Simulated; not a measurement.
SiOs:

```xyz
2
Lattice="2.9378 0.0000 0.0000 0.0000 2.9378 0.0000 0.0000 0.0000 2.9378" Properties=species:S:1:pos:R:3 pbc="T T T"
Os    0.0000    0.0000    0.0000
Si    1.4689    1.4689    1.4689
```

The cell comes from a database or a generator and needn't be the stable form of this composition.

Base run:

| Item | Value |
| --- | --- |
| Program | unnamed code |
| Functional | PBE |
| Potentials or basis | all-electron LAPW, scalar-relativistic |
| Cutoff | 253 eV (chosen from the basis error) |
| Basis error allowed | 0.001 eV/atom |
| k mesh | 9 × 9 × 9 |
| Occupations | gaussian, width 0.1 eV |
| Spin | no spin polarisation |

Its results: band gap on the k mesh none (metal or under the smearing width); pressure 6.4 GPa.

Task: The run is repeated on the same cell with these changes: functional from PBE to PBEsol. What comes out?

Result: Band gap on the k mesh none (metal or under the smearing width); pressure -1.0 GPa.

PBEsol binds more tightly than PBE, so the same cell stands under less pressure.

Wall time of the runs with 2 atoms in the input: PBEsol single point, 19 s; PBE single point, 22 s. They ran on one thread of Intel Xeon at 2.5 GHz (Skylake/Cascade Lake). This isn't a like-for-like benchmark. The hosts were shared, and the program was a development build.
